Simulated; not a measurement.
A run of the program:

input.yaml

```yaml
crystal:
  lattice:
    - [4.9165578074, 0.0, 0.0]
    - [-2.4582789037, 4.2578639604, 0.0]
    - [0.0, 0.0, 5.4316252501]
  atoms:
    - { symbol: Si, position: [0.46879823, 0.0, 0.6666666667] }
    - { symbol: Si, position: [0.53120177, 0.53120177, 0.0] }
    - { symbol: Si, position: [0.0, 0.46879823, 0.3333333333] }
    - { symbol: O, position: [0.73143979, 0.14453836, 0.4521804] }
    - { symbol: O, position: [0.85546164, 0.58690143, 0.1188470667] }
    - { symbol: O, position: [0.41309857, 0.26856021, 0.7855137333] }
    - { symbol: O, position: [0.26856021, 0.41309857, 0.2144862667] }
    - { symbol: O, position: [0.58690143, 0.85546164, 0.8811529333] }
    - { symbol: O, position: [0.14453836, 0.73143979, 0.5478196] }
hamiltonian:
  xc: rpbe
  pseudopotentials: { kind: paw }
  dispersion: d3bj
kpoints:
  mp_grid: { grid: [6, 6, 5] }
scf:
  occupations: { method: fermi_dirac, width: 0.05 }
output:
  forces: true
  stress: true
  eigenvalues: true
  write_density: true
  write_potential: true
  elf: true
  volumetric_format: npy
relax:
  f_tol: 0.01
  max_steps: 40
  cell: { stress_tol: 0.05 }
```

Potentials or basis: built-in PAW.

Command:

```sh
$ dft run input.yaml --threads 4 --pin off --max-ram 11264MiB --backend cpu --events-out ev --progress --plain --runs-dir out
```

Hardware: 4 threads of Intel(R) Xeon(R) Processor @ 2.50GHz (Skylake/Cascade Lake), on a shared host.

Q: Estimate the wall time of this run.

A: Run time: 58 s on 4 threads of Intel(R) Xeon(R) Processor @ 2.50GHz (Skylake/Cascade Lake) (shared host), peak memory 0.47 GiB. Counts: scf iterations 54, plane waves 2021, k points 27, bands 33, ion steps 10.
